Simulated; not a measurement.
**LiTiO2 under changes of volume**

One of the cells (9.229 Å³/atom); the others are scaled copies at fixed shape and fractional positions:

```
Ti O Li
1.0
     1.45822    0.84190    5.01179
    -1.45822    0.84190    5.01179
     0.00000   -1.68380    5.01179
Ti O Li
1 2 1
Cartesian
  0.0000 0.0000 0.0000
  0.0000 0.0000 11.2162
  0.0000 0.0000 3.8191
  0.0000 0.0000 7.5177
```

The cell comes from a database or a generator and needn't be the stable form of this composition.

- Program: an electronic-structure code
- Functional: PBE
- Potentials or basis: built-in PAW
- Cutoff: 420 eV (not typed: the program's choice for these potentials)
- k mesh: 11 × 11 × 11
- Occupations: fermi-dirac, width 0.05 eV
- Spin: no spin polarisation

| volume (Å³/atom) | energy over the lowest point (meV/atom) | pressure (GPa) | largest force (eV/Å) |
| --- | --- | --- | --- |
| 8.676 | 16.70 | 11.5 | 0.623 |
| 8.860 | 6.24 | 6.9 | 0.367 |
| 9.045 | 0.84 | 2.7 | 0.132 |
| 9.229 | 0.00 | -1.1 | 0.085 |
| 9.414 | 3.28 | -4.4 | 0.285 |
| 9.598 | ? | ? | ? |
| 9.783 | 20.47 | -10.2 | 0.640 |

Task: What does the run at 9.598 Å³/atom give?

Result: Energy over the lowest point 10.21 meV/atom; pressure -7.5 GPa; largest force 0.470 eV/Å.

Worked out: A Birch-Murnaghan fit of order 3 (a polynomial in V^(-2/3)) to the other rows has its minimum at 9.17 Å³/atom with B0 = V·E''(V) = 183 GPa and B' = 4.4 at fixed shape and positions, which overstates the stiffness. It gives 10.20 meV/atom at 9.598 Å³/atom, against the run's 10.21, and -dE/dV = -7.5 GPa, against -7.5.

Energies are extrapolated to zero smearing.

Caveats: an odd number of electrons without spin polarisation forces a metal; a magnetic or distorted state may lie lower.

Run times: 7 timed runs behind this (PBE single point; inputs of 4 atoms) took 2.2 to 3.9 s of wall time each (median 3 s), on 2 threads of Intel Xeon at 2.7 GHz. Launch command: `dft run input.yaml --threads 2 --pin off --max-ram 5120MiB --backend cpu --events-out ev --progress --plain --runs-dir out`. The hosts were shared, and the program was a development build.
